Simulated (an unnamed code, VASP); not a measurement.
# CuSi53C54 (Cu_Si) in two plane-wave programs, part 2 of 2

Wanted: the spread between two codes on one cell, functional and k mesh. Of the first pair: The structure shown is the start of the unnamed-code relaxation below; VASP solves that cell, so the two are compared at the walk's first step.

VASP 6.6.1 and the unnamed code.

So far. Step 3 (VASP: single point, r2SCAN, start cell, pair 1): The run ends at a pressure of 2.46 GPa, with forces up to 4.2 eV/Å.

**6. VASP: single point, r2SCAN, relaxed atoms in a fixed cell, pair 2**

Level of this step: r2SCAN, spin-polarised from a ferromagnetic start; plane waves and PAW (Si, C, Cu) (VASP).

The same cell, functional and mesh now go to VASP, with its own data sets.

File INCAR:

```
SYSTEM = CuSi53C54
PREC = Accurate
ENCUT = 580
EDIFF = 1E-06
NELM = 200
ISMEAR = 0
SIGMA = 0.01
LREAL = Auto
ALGO = Normal
METAGGA = R2SCAN
LASPH = .TRUE.
NELECT = 440
NBANDS = 296
ISPIN = 2
MAGMOM = 0 -0 -0 -0 0 -0 -0 0 0 0 -0 0 0 -0 -0 0 0 -0 0 -0 -0 0 -0 0 -0 0 0 -0 0 -0 0 0 0 0 0 -0 -0 0 0 0 0 -0 -0 0 0 -0 0 -0 -0 0 0 -0 0 -0 0 0 -0 0 0 0 0 0 0 0 0 0 0 0.01 -0 0.04 0 0 -0 0.02 0 0.04 0 -0 0 0 0.02 0.1 0 0 0 0.02 0.02 0.21 0 0 0 0 0 0 0 0 0 0 0 0 0 0 0.2 0 0.02 0.08 0 0.49
LMAXMIX = 4
LORBIT = 11
LWAVE = .FALSE.
LCHARG = .FALSE.
ISIF = 2
ISYM = 0
NUPDOWN = 2
GGA_COMPAT = .FALSE.
LMIXTAU = .TRUE.
NCORE = 2
```

File POSCAR:

```
CuSi53C54
1.0
    9.2359949358      0.0000000000      0.0000000000
   -4.6179974679      7.9986062436      0.0000000000
    0.0000000000      0.0000000000     15.1078644000
Si C Cu
53 54 1
Direct
    0.1117535250      0.2223262638      0.8325993777
    0.2216038896      0.1119742363      0.3332655197
[... 2 atom lines left out ...]
    0.0006416816      0.0006862098      0.5003882527
[... 2 atom lines left out ...]
    0.2219748365      0.4452715602      0.3334913604
    0.2224079137      0.4451687595      0.6659532166
[... 1 atom line left out ...]
    0.9992063309      0.3349843881      0.5000157593
[... 5 atom lines left out ...]
    0.9990924245      0.6700615709      0.5001943506
[... 8 atom lines left out ...]
    0.5543854017      0.4450982465      0.3336260076
    0.5547363912      0.4446212621      0.6648984220
[... 1 atom line left out ...]
    0.3332938610      0.3333875639      0.5001585435
[... 2 atom lines left out ...]
    0.5552541748      0.7782805353      0.3338269388
    0.5561910263      0.7782577187      0.6661130577
[... 1 atom line left out ...]
    0.3340978994      0.6670720598      0.4999898954
[... 2 atom lines left out ...]
    0.8885484414      0.1117985912      0.3335312622
    0.8890097650      0.1117943496      0.6659883115
[... 1 atom line left out ...]
    0.6671030436      0.0001211840      0.4999970189
[... 2 atom lines left out ...]
    0.8881185302      0.4457395990      0.3335577201
    0.8884894161      0.4456462382      0.6658772634
[... 1 atom line left out ...]
    0.6642450880      0.3349769268      0.4999660442
[... 2 atom lines left out ...]
    0.8883001018      0.7790746917      0.3339300393
    0.8901782559      0.7798768053      0.6650248204
[... 3 atom lines left out ...]
    0.9999571570      0.0017589333      0.3744625544
[... 2 atom lines left out ...]
    0.2218924663      0.1124520202      0.5413207136
[... 5 atom lines left out ...]
    0.2213378871      0.4447411439      0.5414821799
[... 2 atom lines left out ...]
    0.9997017440      0.6682090311      0.3745305055
    0.1125997269      0.8898655745      0.7091488757
[... 1 atom line left out ...]
    0.2226528688      0.7782648676      0.5415511395
[... 3 atom lines left out ...]
    0.4444367669      0.2218588608      0.7089152096
[... 1 atom line left out ...]
    0.5559227234      0.1116182949      0.5415025240
[... 2 atom lines left out ...]
    0.3318572629      0.3336681895      0.3743334619
    0.4444768684      0.5557902892      0.7082116632
    0.5547328109      0.4441532128      0.2076186195
    0.5446753155      0.4304759597      0.5428524519
[... 2 atom lines left out ...]
    0.3325087886      0.6676461702      0.3745188972
    0.4447574324      0.8895285392      0.7088923244
    0.5550205293      0.7787278051      0.2078365853
    0.5498875994      0.7843848083      0.5437373220
[... 2 atom lines left out ...]
    0.6661775783      0.0011897459      0.3745096026
[... 2 atom lines left out ...]
    0.8894414384      0.1129294646      0.5415227308
[... 2 atom lines left out ...]
    0.6656226741      0.3340609174      0.3743782233
    0.7777898893      0.5565597813      0.7076451598
[... 1 atom line left out ...]
    0.8880953457      0.4460725527      0.5413464512
[... 2 atom lines left out ...]
    0.6656938008      0.6670013570      0.3680449291
    0.7785724904      0.8898199215      0.7082904117
    0.8893740838      0.7788837076      0.2077635097
    0.9040824017      0.7898292736      0.5433869118
[... 1 atom line left out ...]
    0.6705761299      0.6644661509      0.5023239136
```

File KPOINTS:

```
Points of the shifted mesh
1
Reciprocal
 0.2500000000  0.2500000000  0.2500000000 1
```

Potentials, in the order of the species: Si, C and Cu (PBE family, release 64).

On the command line:

```sh
$ mpirun -np 8 vasp_std
```

Output:

```text
[banner, memory and clock lines left out]
running    8 mpi-ranks, on    1 nodes
[...]
[... a notice as in an earlier step ...]

 LDA part: xc-table for (None), standard interpolation
 POSCAR, INCAR and KPOINTS ok, starting setup
[...]
entering main loop
       N       E                     dE             d eps       ncg     rms          rms(c)
DAV:   1     0.185762074372E+04    0.18576E+04   -0.21450E+05  1184   0.154E+03
DAV:   2    -0.909268174340E+03   -0.27669E+04   -0.25776E+04  1360   0.302E+02
DAV:   3    -0.118722292365E+04   -0.27795E+03   -0.26731E+03  1448   0.944E+01
DAV:   4    -0.120428095016E+04   -0.17058E+02   -0.16955E+02  1824   0.280E+01
DAV:   5    -0.120451231727E+04   -0.23137E+00   -0.23062E+00  1448   0.287E+00BRMIX: very serious problems
 the old and the new charge density differ
 old charge density:   439.00000 new  440.00000
    0.736E+01
DAV:   6    -0.111301565566E+04    0.91497E+02   -0.53851E+02  1736   0.841E+01    0.470E+01
DAV:   7    -0.108055715219E+04    0.32459E+02   -0.16567E+02  1816   0.398E+01    0.246E+01
DAV:   8    -0.107526928166E+04    0.52879E+01   -0.27827E+01  1976   0.561E+01    0.228E+01
DAV:   9    -0.103594160356E+04    0.39328E+02   -0.54320E+01  1760   0.427E+01    0.131E+01
[...]
DAV:  21    -0.103602680500E+04   -0.62124E-04   -0.50196E-05  1576   0.167E-02    0.136E-02
DAV:  22    -0.103602685190E+04   -0.46893E-04   -0.42155E-05  1480   0.195E-02    0.637E-03
DAV:  23    -0.103602685221E+04   -0.31169E-06   -0.55137E-06  1360   0.570E-03
   1 F= -.10360269E+04 E0= -.10360269E+04  d E =-.530904E-14  mag=     2.0000
```

Hardware: 8 MPI ranks of Intel Xeon 6975P-C (Granite Rapids), shared host.

From OUTCAR (step 6):

```text
  FREE ENERGIE OF THE ION-ELECTRON SYSTEM (eV)
  ---------------------------------------------------
  free  energy   TOTEN  =     -1036.0268522096 eV

  energy  without entropy=    -1036.0268522096  energy(sigma->0) =    -1036.02685221

 magnetization (x)
# of ion       s       p       d       tot
------------------------------------------
    1       -0.000   0.000   0.000   0.000
    2       -0.000  -0.000   0.000  -0.001
    3       -0.000  -0.001   0.000  -0.001
    4       -0.000  -0.000   0.000  -0.000
    5        0.000  -0.000   0.000   0.000
    6       -0.000  -0.000   0.000  -0.000
    7       -0.000  -0.000   0.000  -0.000
    8        0.000  -0.000   0.000  -0.000
    9       -0.000   0.000   0.000  -0.000
   10       -0.000   0.000   0.000   0.000
   11       -0.000  -0.001   0.000  -0.001
   12       -0.000   0.000   0.000   0.000
   13        0.000   0.001   0.000   0.002
[...]
--------------------------------------------------
tot          0.055   0.815   0.441   1.310
```

The run ends at a pressure of 1.73 GPa, with forces up to 0.061 eV/Å.

**7. Comparison**

What differs besides the data sets and the points named for the pairs above, as far as they apply: site moments are counted in spheres of each program's own size. Total energies have different zeros and are not compared.

The two programs side by side:

| quantity | unnamed code | VASP | difference |
| --- | --- | --- | --- |
| total moment, fixed by the input (μB) | 2.00 | 2.00 | 0.00 |
| moment on Cu108 (μB) | 0.49 | 0.55 | -0.06 |
| moment on C88 (μB) | 0.21 | 0.20 | +0.01 |
| moment on C103 (μB) | 0.20 | 0.19 | +0.01 |
| moment on C82 (μB) | 0.10 | 0.09 | 0.00 |
| moment on C106 (μB) | 0.08 | 0.08 | 0.00 |

The largest component of a force difference here is 53 meV/Å. The cell carries a charge of -1 e against a uniform background, so its pressure also hangs on how the neutralising background is counted, and in a defect's cell a gap may be the spacing between its levels.

**8. What came out**

| Item | Value |
| --- | --- |
| r.m.s. force difference (single point, r2SCAN, start cell, pair 1) | 1.1 % of the r.m.s. force |
| difference in moment on Cu108 (single point, r2SCAN, relaxed atoms in a fixed cell, pair 2) | -0.061 μB |
| r.m.s. force difference (single point, r2SCAN, relaxed atoms in a fixed cell, pair 2) | 6.7 meV/Å |

In words: The r.m.s. force difference is 6.7 meV/Å (single point, r2SCAN, relaxed atoms in a fixed cell, pair 2), within the 12 meV/Å picked in this series as the mark of a large difference. The data sets hold unlike numbers of valence electrons (448 in the unnamed code and 440 in VASP), so part of the differences may come from the potentials. Such differences can come from data sets, numerical settings and the points named under the comparisons, not from the functional's error against experiment.

[Lines on the potential files, build, host, timing and source positions are cut from VASP's logs without a mark.]

[Logs are printed without paths, hosts, clocks, repeated set-up lines and the standing remarks that a program may print on its own settings, such as how far it seeks lower states.]

[Hosts, paths, dates, database ids (printed as entryN), source tags and the programs' standing remarks are cut or masked in the printed files.]

[VASP runs that did not converge can be left out without a line of their own.]
